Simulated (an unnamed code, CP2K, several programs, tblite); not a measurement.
Energy against volume for TiPO₄ (started from an entry of an open crystallographic database), at fixed shape and fractional coordinates, computed by several methods (PBE and r2SCAN, where shown, with plane waves in the unnamed code); the cell shown is that of r2SCAN. With free coordinates or axes held, a curve is too stiff, and on another method's shape its minimum isn't the method's own volume. The symmetry is Cmcm (No. 63, orthorhombic); conventional cell a = 5.458 Å, b = 8.019 Å, c = 5.886 Å, 10.73 Å³ an atom. Ti is surrounded by 6 O at 1.96–2.09 Å and 2 Ti at 2.94 Å; P is surrounded by 4 O at 1.52–1.56 Å; O is surrounded by 1 P at 1.56 Å and 2 Ti at 2.09 Å; O is surrounded by 1 P at 1.52 Å and 1 Ti at 1.96 Å. No spin polarisation and no zero-point or thermal motion. Energies count from each curve's lowest point; fits are third-order Birch-Murnaghan.

```
CELL_PARAMETERS angstrom
2.72899 -4.00955 0.00000
2.72899 4.00955 0.00000
0.00000 0.00000 5.88562
ATOMIC_POSITIONS crystal
Ti 0.00000 0.00000 0.00000
Ti 0.00000 0.00000 0.50000
P 0.65035 0.34965 0.25000
P 0.34965 0.65035 0.75000
O 0.76828 0.69585 0.25000
O 0.23172 0.30415 0.75000
O 0.69585 0.76828 0.75000
O 0.30415 0.23172 0.25000
O 0.75765 0.24235 0.03746
O 0.24235 0.75765 0.53746
O 0.24235 0.75765 0.96254
O 0.75765 0.24235 0.46254
```

PBE/SZV (CP2K), on the shape of the cell shown:
```
V (Å³/atom)  E (meV/atom)
      9.445        724.78
     10.089        425.72
     10.733        219.39
     11.377         83.75
     12.021          0.00
```
The lowest point is an end point, so the minimum isn't bracketed.

PBE, on the shape of its own relaxed cell:
```csv
V (Å³/atom),E (meV/atom)
10.417,28.65
10.749,6.76
11.082,0.00
11.414,6.01
11.746,22.91
```
V₀ = 11.08 Å³ an atom and B₀ = 205 GPa.

Q: GFN1-xTB (tblite), on the shape of the cell shown, as a cluster of 96 atoms at the zone centre, gives
```
V (Å³/atom)  E (meV/atom)
      9.445         91.54
     10.089         16.03
     10.733          0.00
     11.377         26.82
     12.021         84.74
```
What equilibrium volume and bulk modulus follow?

A: V₀ = 10.62 Å³ an atom and B₀ = 185 GPa.

r2SCAN, on the shape of its own relaxed cell:

| V (Å³/atom) | E (meV/atom) |
| --- | --- |
| 10.089 | 31.10 |
| 10.411 | 7.37 |
| 10.733 | 0.00 |
| 11.055 | 6.57 |
| 11.377 | 25.04 |

V₀ = 10.73 Å³ an atom and B₀ = 231 GPa.

GFN2-xTB (tblite), on the shape of the cell shown, as a cluster of 96 atoms at the zone centre:
```tsv
V (Å³/atom)	E (meV/atom)
9.445	52.96
10.089	0.27
10.733	0.00
11.377	37.12
12.021	101.08
```
V₀ = 10.41 Å³ an atom and B₀ = 177 GPa.

Wall times: PBE single point in the unnamed code (5 runs, 12 atoms), 7.8 to 12 s each on 2 threads; r2SCAN single point in the unnamed code (5 runs, 12 atoms), 20 to 23 s each on 2 threads. They ran on Arm Neoverse V1. Each time covers all that its run computed. The hosts were shared, and the unnamed code was a development build.
